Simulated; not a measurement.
**Debugging a calculation of CuO**

The input below was meant for crystalline CuO, with r2SCAN, plane waves and PAW.

```yaml
crystal:
  lattice:
    - [1.990968, -2.15355, 0.0]
    - [1.990968, 2.15355, 0.0]
    - [0.0, 0.0, 5.155928]
  atoms:
    - { symbol: Cu, position: [0.0, 0.5, 0.0], spin: 0.69 }
    - { symbol: Cu, position: [0.5, 0.0, 0.5], spin: 0.69 }
    - { symbol: O, position: [0.5, 0.5, 0.25], spin: 0.36 }
    - { symbol: O, position: [0.5, 0.5, 0.75], spin: 0.36 }
basis:
  ecutwfc: 500
kpoints:
  mp_grid: { grid: [14, 14, 8] }
hamiltonian:
  xc: r2scan
scf:
  occupations: { method: gaussian, width: 0.1 }
  max_iter: 1
output:
  forces: true
  stress: true
  eigenvalues: true
  populations: true
magnetization:
  spin_polarized: true
```

Command:

```bash
dft run input.yaml --threads 1 --pin off --max-ram 2560MiB --backend cpu --events-out ev --progress --plain --runs-dir out
```

The program printed (HF is the Harris–Foulkes energy, dr2 the density residual in eV):

```text
Pseudopotential: Cu, paw, valence charge 19, recommended cutoff 500 eV (meta_gga)
Pseudopotential: O, paw, valence charge 6, recommended cutoff 500 eV (meta_gga)
Crystal: 4 atoms, lattice volume = 44.214 Å³
Basis set: ecut = 500 eV, 1151 PW (Γ), exchange–correlation on 96×96×160 points (64 copies of the dense FFT grid, shifted against one another)
Bands: 32, of which v1, the nominal top of the filled ones, is band 25 counted from 1 (24 counted from 0)
Symmetry: 8 space group operations
Space group: Cccm (ITA 66), of the structure as read, at distance tolerance 3.5e-5 Å
k-points: 285 of 1568
PAW frozen core: Cu, regenerated for the run's functional (the file was generated under x = pbe(κ = 0.804, μ = 0.2195), c = pbe(β = 0.0667))
PAW frozen core: O, regenerated for the run's functional (the file was generated under x = pbe(κ = 0.804, μ = 0.2195), c = pbe(β = 0.0667))
Initial density: superposition of atomic densities
Starting moments: Σ|m| = 2.1 μB on 4 of 4 sites
SCF iter   1: HF=-14396.549898 eV  Δρ=5.90e-2 (↑3.96e-2 ↓5.90e-2) dr2=4.87e-1  dr2_τ=2.21e-2  dr2_m=7.11e-1  M=0.841 μB ∫|m|=0.953 μB
spin=Collinear: Kerker preconditioning applied to the charge; magnetization (m = ρ↑ − ρ↓) channel mixes plain (no charge-response kernel on spin).
Error: did not converge after 1 iterations: onsite_residual = 8.34e-1 (threshold 1.00e-7), under the density mixer `broyden`, which `scf.mixing.algorithm: auto` chose by the deck's other keys (type `scf.mixing.algorithm: broyden` to keep it); raise `scf.max_iter`, which need not help a stalled SCF …
```

Task: Which fault does the input hold?
A. Too few SCF iterations allowed
B. Plain mixing at a large step in a long cell
C. A total moment locked at a wrong value
D. No empty bands beside a smearing
E. Cartesian positions typed as fractional ones

Result: A. The limit came before the density residual met its threshold. The cure is a higher or no limit.

The change to the input:

```diff
 scf:
-  max_iter: 1
```

With the mended input the run converges and gives a pressure of -4.09 GPa, site moments (μB) Cu +0.62 (×2), O +0.33 (×2).

Time of the mended run: 5.8 min on 1 thread of Intel(R) Xeon(R) Processor @ 2.50GHz (Skylake/Cascade Lake), on a shared host, peak memory 0.98 GiB.

This form isn't the usual stable structure of the compound.